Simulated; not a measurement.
**Stiffness of LaZn from strained cells**

```xyz
2
Lattice="3.7500 0.0000 0.0000 0.0000 3.7500 0.0000 0.0000 0.0000 3.7500" Properties=species:S:1:pos:R:3 pbc="T T T"
La    1.8750    1.8750    1.8750
Zn    0.0000    0.0000    0.0000
```

Atom numbers follow the list: La1, Zn2.

Conventional cell: a = 3.750 Å, b = 3.750 Å, c = 3.750 Å, α = 90.00°, β = 90.00°, γ = 90.00°. Around La (atom 1) lie 8 Zn at 3.25 Å. Zn (atom 2) has 8 La at 3.25 Å as nearest neighbours.

The cell is COD entry 9008827, as deposited and not checked against the literature; nothing was relaxed.

No spin–orbit coupling, which matters for the heavy atoms here.

Theory: DFT, PBE, all-electron LAPW, scalar-relativistic.

Numerical set-up: a Γ-centred 9×9×9 k mesh, Fermi–Dirac smearing of 0.05 eV, basis error target 1 meV/atom, no spin polarisation.

The unstrained cell is at 0.66 GPa. Large strains and very small stresses are left out. Each strain is applied once, with fractional coordinates held (clamped ions), and σ below is the change of stress, positive in tension. One finite strain gives stress–strain coefficients at this pressure with an error of the order of the strain times third-order constants, a few per cent for each per cent of strain. In a metal the k mesh adds noise of tens of per cent to soft shears.

Estimate the stiffness probed by this change, and the stress that it gives: z strained by +3 % at fixed volume.

σzz − σxx = 1.25 GPa and εzz − εxx = 0.0447, so C11 − C12 = (σzz − σxx)/(εzz − εxx) = 28 GPa.

Scaling the volume by 0.9800 and 1.0200 gives 1.70 GPa and -0.27 GPa. Combine this with the best C11 − C12 to estimate C11 and C12.

B = −ΔP/Δln V = 49.2 GPa = (C11 + 2 C12)/3; with C11 − C12 = 28.0 GPa, C11 = B + (2/3)(C11 − C12) = 68 GPa and C12 = B − (C11 − C12)/3 = 40 GPa.

Time and hardware: 4 timed runs behind this (inputs of 2 atoms) took 11 to 27 s of wall time each, on one thread of Arm Neoverse V1 or Intel Xeon Platinum 8259CL (Skylake/Cascade Lake). Launch command: `dft run input.yaml --threads 1 --pin off --max-ram 2048MiB --backend cpu --events-out ev --progress --plain --runs-dir out`. The hosts were shared with other jobs. The program was a development build.
